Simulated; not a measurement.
## SiO2 (Cristobalite): band structure with PBE

The system is SiO2 (Cristobalite).

```
Si O
1.0
     4.98200    0.00000    0.00000
     0.00000    4.98200    0.00000
     0.00000    0.00000    6.96300
Si O
4 8
Direct
  0.79897 0.20103 0.75000
  0.70103 0.70103 0.50000
  0.20103 0.79897 0.25000
  0.29897 0.29897 0.00000
  0.10347 0.23989 0.82187
  0.26011 0.60347 0.07187
  0.89653 0.76011 0.32187
  0.73989 0.39653 0.57187
  0.60347 0.26011 0.92813
  0.76011 0.89653 0.67813
  0.39653 0.73989 0.42813
  0.23989 0.10347 0.17813
```

```
Program                             : unnamed code
Task                                : band structure
Functional                          : PBE
Potentials or basis                 : built-in PAW
Cutoff                              : 420 eV (not typed: the program's choice for these potentials)
k mesh                              : 6 × 6 × 4
Occupations                         : fermi-dirac, width 0.05 eV
Spin                                : no spin polarisation
Path                                : [["G", "X", "M", "G", "Z", "R", "A", "Z"], ["X", "R"], ["M", "A"]]
Points for each segment of the path : 10
```

| Item | Value |
| --- | --- |
| Pressure | 6.3 GPa |
| Largest force | 0.409 eV/Å |
| Band gap on the k mesh | 5.76 eV, direct |
| Band gap along the path | 5.76 eV, direct |

Forces on the atoms (eV/Å):
```
Si   0.100 -0.100  0.000
Si  -0.100 -0.100  0.000
Si  -0.100  0.100  0.000
Si   0.100  0.100  0.000
O    0.094 -0.079 -0.390
O    0.079  0.094 -0.390
O   -0.094  0.079 -0.390
O   -0.079 -0.094 -0.390
O    0.094  0.079  0.390
O    0.079 -0.094  0.390
O   -0.094 -0.079  0.390
O   -0.079  0.094  0.390
```

Stress tensor (GPa, compression positive):
```
6.08 0.00 0.00
0.00 6.08 0.00
0.00 0.00 6.73
```

Levels at the corners of the path, in eV from the valence-band top:
| point | band 29 | band 30 | band 31 | band 32 | band 33 | band 34 | band 35 | band 36 |
| --- | --- | --- | --- | --- | --- | --- | --- | --- |
| Γ | -0.66 | -0.27 | -0.27 | 0.00 | 5.76 | 8.88 | 8.88 | 9.29 |
| X | -0.65 | -0.65 | -0.47 | -0.47 | 7.80 | 7.80 | 9.33 | 9.33 |
| M | -0.60 | -0.60 | -0.55 | -0.55 | 8.78 | 8.78 | 8.91 | 8.91 |
| Γ | -0.66 | -0.27 | -0.27 | 0.00 | 5.76 | 8.88 | 8.88 | 9.29 |
| Z | -0.51 | -0.51 | -0.39 | -0.39 | 7.00 | 7.00 | 9.52 | 9.52 |
| R | -0.94 | -0.94 | -0.17 | -0.17 | 8.14 | 8.14 | 8.97 | 8.97 |
| A | -0.63 | -0.63 | -0.63 | -0.63 | 9.29 | 9.29 | 9.29 | 9.29 |
| Z | -0.51 | -0.51 | -0.39 | -0.39 | 7.00 | 7.00 | 9.52 | 9.52 |
| X | -0.65 | -0.65 | -0.47 | -0.47 | 7.80 | 7.80 | 9.33 | 9.33 |
| R | -0.94 | -0.94 | -0.17 | -0.17 | 8.14 | 8.14 | 8.97 | 8.97 |
| M | -0.60 | -0.60 | -0.55 | -0.55 | 8.78 | 8.78 | 8.91 | 8.91 |
| A | -0.63 | -0.63 | -0.63 | -0.63 | 9.29 | 9.29 | 9.29 | 9.29 |

Wall time 15 s on 4 threads of Intel(R) Xeon(R) 6975P-C (Granite Rapids), on a shared host, peak memory 1 GiB.

Caveat: the pressure holds a Pulay correction of +0.5 GPa for the finite cutoff; the cell was measured hot, at 340 K. PBE gaps usually lie below the measured ones, often by a third to a half.
